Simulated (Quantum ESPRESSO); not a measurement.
**CuCl2 under changes of volume**

One of the cells (46.505 Å³/atom); the others are scaled copies at fixed shape and fractional positions:

```
Cu Cl
1.0
    -2.25486    2.25486    6.85990
     2.25486   -2.25486    6.85990
     2.25486    2.25486   -6.85990
Cu Cl
1 2
Direct
  0.00000 0.00000 0.00000
  0.00000 0.50000 0.50000
  0.50000 0.00000 0.50000
```

Measurements of this composition are mostly on another form, of space group No. 12.

- Program: Quantum ESPRESSO 7.5
- Functional: PBE
- Potentials or basis: SSSP 1.3 efficiency PBE
- Cutoff: 748 eV
- Density cutoff: 5987 eV
- k mesh: 8 × 8 × 8
- Occupations: fermi-dirac, width 0.05 eV
- Spin: no spin polarisation

```csv
volume (Å³/atom),energy over the lowest point (meV/atom),pressure (GPa)
43.714,18.98,1.9
44.644,?,?
45.574,3.49,0.7
46.505,0.42,0.2
47.435,0.00,-0.2
48.365,1.95,-0.6
49.295,6.01,-0.9
```

Task: What does the run at 44.644 Å³/atom give?

Result: Energy over the lowest point 9.56 meV/atom; pressure 1.3 GPa.

Worked out: A Birch-Murnaghan fit of order 3 (a polynomial in V^(-2/3)) to the other rows has its minimum at 47.12 Å³/atom with B0 = V·E''(V) = 21 GPa and B' = 4.9 at fixed shape and positions, which overstates the stiffness. It gives 9.56 meV/atom at 44.644 Å³/atom, against the run's 9.56, and -dE/dV = 1.3 GPa, against 1.3.

Energies are extrapolated to zero smearing.

Caveats: an odd number of electrons without spin polarisation forces a metal; a magnetic or distorted state may lie lower; the run has no spin polarisation.

Cost: 7 timed runs behind this (PBE single point; inputs of 3 atoms) needed 3.5 to 4.3 min of wall time each (median 4 min), on 2 MPI ranks of Arm Neoverse V1. Launch command: `OMP_NUM_THREADS=1 mpirun -n 2 pw.x -nk 2 -in pw.in > pw.out`. The hosts were shared with other jobs.
